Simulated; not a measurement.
## Calculated electric field gradients for CdS

The cell is a structure deposited in the COD.

```yaml
crystal:
  lattice:
    - [4.15000, 0.00000, 0.00000]
    - [-2.07500, 3.59401, 0.00000]
    - [0.00000, 0.00000, 6.73700]
  atoms:
    - { symbol: Cd, position: [0.33333, 0.66667, 0.00000] }
    - { symbol: Cd, position: [0.66667, 0.33333, 0.50000] }
    - { symbol: S, position: [0.33333, 0.66667, 0.37500] }
    - { symbol: S, position: [0.66667, 0.33333, 0.87500] }
```

Atoms are numbered from 1 in the order listed; like atoms form one site, named after its first atom.

Level of theory: DFT, PBE, plane waves and PAW, scalar-relativistic, 420 eV cutoff, Γ-centred 12×12×7 k-points, Fermi–Dirac smearing 0.02 eV.

Conventions: |V_zz| ≥ |V_yy| ≥ |V_xx|, η = (V_xx − V_yy)/V_zz, C_Q = eQV_zz/h.

S-33: I = 3/2, Q = -69.40 mb. Q values from Pyykkö, Mol. Phys. 116, 1328 (2018).

```json
{"site": "Cd", "atoms (order as listed)": "1, 2", "first shell": "4 S at 2.53–2.54 Å", "V_zz (10²¹ V/m²)": "-0.38", "η": "0.00", "C_Q (MHz)": "–"}
{"site": "S", "atoms (order as listed)": "3, 4", "first shell": "4 Cd at 2.53–2.54 Å", "V_zz (10²¹ V/m²)": "0.11", "η": "0.00", "C_Q (MHz)": "-0.187"}
```

An axis of threefold or higher order runs through Cd and S, so V_zz lies along it and η is zero.

Cd has no stable isotope with a ground-state quadrupole moment in the table, so no C_Q is given.

The values hang on the deposited positions: relaxing the atoms moves V_zz on Cd from -0.38 to 0.29. Without spin–orbit coupling (the program notes it for Cd) the gradients can shift by some per cent, and by up to a factor of two, as the program warns.

Run times: of two timed runs behind this (inputs of 4 atoms), the shorter took 13 s of wall time and the longer 26 s, on one thread of AMD EPYC 9R14 (Zen 4). Launch command: `dft run input.yaml --threads 1 --pin off --max-ram 3072MiB --backend cpu --events-out ev --progress --plain --runs-dir out`. The hosts were shared with other jobs. The program was a development build.
